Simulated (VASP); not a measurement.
# PbI₂: relaxation with set parts of the cell free, by dispersion and free to move

PbI₂, P1 (no. 1), 3 atoms in the cell.

| Dispersion | Free to move | Volume (Å³/atom) | Pressure in a fresh run at the final cell (GPa) | Pressure printed at the end of the relaxation (GPa) | Ionic steps, all stages | Electronic steps, all stages |
|---|---|---|---|---|---|---|
| D3(BJ) | atoms | 42.465 | -0.34 | -0.34 | 11 | 75 |
| D3(BJ) | atoms, shape and volume | 41.410 | -0.02 | -0.02 | 16 | 124 |
| D3(BJ) | atoms and shape at fixed volume | 42.465 | -0.36 | -0.36 | 13 | 91 |
| D3(BJ) | atoms and volume | 41.513 | -0.02 | -0.02 | 25 | 152 |
| D3(BJ) | atoms and the z components of the lattice | 41.695 | -0.16 | -0.16 | 18 | 118 |
| D3(BJ) | atoms and the x and y components of the lattice | 41.662 | -0.07 | -0.07 | 9 | 77 |
| D3(BJ) | atoms and the y and z components of the lattice | 41.530 | -0.06 | -0.06 | 24 | 147 |
| none | atoms | 42.465 | 0.92 | 0.92 | 11 | 75 |
| none | atoms, shape and volume | 46.914 | 0.00 | 0.00 | 31 | 214 |
| none | atoms and shape at fixed volume | 42.465 | 0.90 | 0.90 | 13 | 90 |
| none | shape alone | 42.465 | 1.25 | 1.25 | 14 | 86 |
| none | shape and volume | 44.558 | -0.01 | -0.04 | 15 | 100 |
| none | volume alone | 44.560 | -0.01 | -0.01 | 10 | 71 |
| none | atoms and volume | 45.791 | 0.02 | 0.02 | 15 | 119 |
| none | atoms and the z components of the lattice | 45.863 | 0.30 | 0.30 | 18 | 143 |
| none | atoms and the x and y components of the lattice | 44.773 | 0.17 | 0.17 | 17 | 130 |
| none | atoms and the y and z components of the lattice | 46.357 | 0.14 | 0.14 | 19 | 149 |

Limits: the start was distorted on purpose (random strain, atoms moved at random), so the space group given is the start's and not the crystal's.

## Input of the first row

INCAR.step1:
```
PREC = Accurate
ENCUT = 350
EDIFF = 1E-6
ISMEAR = 0
SIGMA = 0.05
LREAL = F
LASPH = T
NELM = 100
ALGO = Normal
LWAVE = F
LCHARG = F
GGA = PE
IVDW = 12
IBRION = 2
NSW = 60
ISIF = 2
EDIFFG = -0.01
POTIM = 0.5
ISYM = 0
KPAR = 4
```

INCAR.step3, as INCAR.step1 but for:
```
- IBRION = 2
- NSW = 60
- EDIFFG = -0.01
- POTIM = 0.5
+ NSW = 0
```

KPOINTS:
```
k-points
0
Gamma
  4 4 3
```

POSCAR.step1:
```
PbI2
1.0
    4.5707410000     -0.0109670000     -0.0047030000
   -2.2948680000      3.9859430000      0.0226180000
   -0.0072040000      0.0358440000      7.0024360000
Pb I
1 2
Direct
    0.0088620000      0.0006120000     -0.0003310000
    0.6593000000      0.3349260000      0.7354360000
    0.3318380000      0.6644630000      0.2648950000
```

POSCAR.step3:
```
PbI2
1.0
    4.5707410000     -0.0109670000     -0.0047030000
   -2.2948680000      3.9859430000      0.0226180000
   -0.0072040000      0.0358440000      7.0024360000
Pb I
1 2
Direct
    0.0000817149      0.9999335898      0.9999988325
    0.6697179984      0.3388725684      0.7313874982
    0.3302002868      0.6611948418      0.2686136692
```

Commands (each step's output is kept before the next begins):
```
cat potpaw_PBE.64/Pb_d/POTCAR potpaw_PBE.64/I/POTCAR > POTCAR
cp INCAR.step1 INCAR
cp POSCAR.step1 POSCAR
mpirun -np 4 vasp_std > vasp.out
cp CONTCAR POSCAR
mpirun -np 4 vasp_std > vasp.out
cp CONTCAR POSCAR
cp INCAR.step3 INCAR
cp POSCAR.step3 POSCAR
mpirun -np 4 vasp_std > vasp.out
```

Changes of the last row against the first:
```
(step 1)
- GGA = PE
- IVDW = 12
- NSW = 60
- ISIF = 2
+ NSW = 80
+ ISIF = 3
+ LATTICE_CONSTRAINTS = .FALSE. .TRUE. .TRUE.
(step 2)
- GGA = PE
- IVDW = 12
- NSW = 60
- ISIF = 2
+ NSW = 80
+ ISIF = 3
+ LATTICE_CONSTRAINTS = .FALSE. .TRUE. .TRUE.
(step 3)
- GGA = PE
- IVDW = 12
```

VASP 6.6.1 took 41 s on 4 cores (Intel Xeon 6975P-C (Granite Rapids)), a shared host.
